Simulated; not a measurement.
input.yaml

```yaml
crystal:
  lattice:
    - [-2.07505694, 2.84970373, 3.461638895]
    - [2.05835994, -3.07815548, 3.644915605]
    - [2.31437694, 3.24619548, -3.654829965]
  atoms:
    - { symbol: Rb, position: [0.2639277393, 0.2649414293, -0.0373136463] }
    - { symbol: Rb, position: [0.7360722607, 0.7350585707, 0.0373136463] }
    - { symbol: O, position: [0.6161060758, -0.0503869292, 0.5629154865] }
    - { symbol: O, position: [0.3838939242, 0.0503869292, 0.4370845135] }
basis:
  ecutwfc: 420
kpoints:
  mp_grid: { grid: [8, 8, 8] }
hamiltonian:
  xc: pbe
scf:
  occupations: { method: gaussian, width: 0.02 }
output:
  forces: true
  stress: true
  eigenvalues: true
```

Command:
```bash
dft run input.yaml --threads 1 --pin off --max-ram 1331MiB --backend cpu --events-out ev --progress --plain --runs-dir out
```

All numbers below come from an electronic-structure code, DFT PBE, scalar-relativistic, plane waves, PAW.

From the run's log, abridged (final results; tables in files aren't shown):

```
SCF 1 converged in 7 iterations: F = -7668.113061 eV  dr2 = 1.64e-8
SCF converged after 7 iterations
Free energy (F): -7668.113061 eV
Harris-Foulkes:  -7668.113061 eV  (|F-HF|=1.82e-9)
Internal energy: -7668.113061 eV  (E = F + TS)
E sigma→0 (E₀):  -7668.113061 eV
Fermi energy:    6.498697 eV
--- Per-component energies (eV) ---
  E_band       = -171.723724
  E_kinetic    = 738.761544
  E_local      = -2126.987045  (includes V_loc(G=0)·N_el)
  E_nonlocal   = 442.876265
  E_hartree    = 691.478069
  E_xc         = -411.351483
  E_vxc        = -465.560339  (∫ρ·V_xc dr)
  E_paw        = -5550.913876  (= ΣΔE_a)
  E_vpaw       = -143.779595  (= ΣTr[D̂ρ^β])
  E_aug_tail   = 0.004768  (compensation charges beyond the density's cutoff)
  E_ewald      = -1451.981301
  E_smearing   =  0.000000  (= −TS)
--- Forces (eV/Å), atoms counted from 1 ---
  atom   1  Rb     0.23517121     0.32563390    -0.97177084
  atom   2  Rb    -0.23517121    -0.32563390     0.97177084
  atom   3  O      0.41432943     2.09280198    -0.18490409
  atom   4  O     -0.41432943    -2.09280198     0.18490409
--- Stress (GPa, compression-positive) ---
        2.145043      -0.043195      -1.046657
       -0.043193       5.060983       0.006116
       -1.046657       0.006115       4.386502
  P = ⅓ Tr σ = 3.8642 GPa (38.642 kbar)
--- Band table (eV; the first three rows and the last of 260) ---
  k-point 0: bands = ["-21.5409", "-21.1743", "-15.4903", "-8.5356", "-6.1446", "-5.8785", "-5.4019", "-5.3759", "-5.1983", "-4.9392", "-0.0148", "1.3667", "1.5253", "5.2167", "5.7142", "7.2832", "9.1002", "10.0712", "11.2315"]
  k-point 1: bands = ["-21.5279", "-21.1796", "-15.5091", "-8.5562", "-6.1352", "-5.8651", "-5.4582", "-5.3483", "-5.2080", "-4.9198", "0.0231", "1.4092", "1.5282", "5.1959", "5.6329", "7.4757", "9.2621", "10.1339", "11.2707"]
  k-point 2: bands = ["-21.4953", "-21.1933", "-15.5550", "-8.6021", "-6.1112", "-5.8709", "-5.5825", "-5.2780", "-5.1975", "-4.8809", "0.1232", "1.4379", "1.6169", "5.1443", "5.4217", "7.9227", "9.6172", "9.8905", "11.1237"]
  k-point 259: bands = ["-21.3934", "-21.3023", "-15.5570", "-8.7838", "-6.2342", "-6.0158", "-5.3725", "-5.0605", "-4.9963", "-4.7913", "0.2125", "1.1591", "1.6610", "5.2614", "5.4794", "8.2761", "9.6931", "10.4228", "10.7613"]
```

Self-consistency was reached.

Run time: the PBE single point behind this (4 atoms in its input) took 51 s on one thread (processor not recorded). The program was a development build.
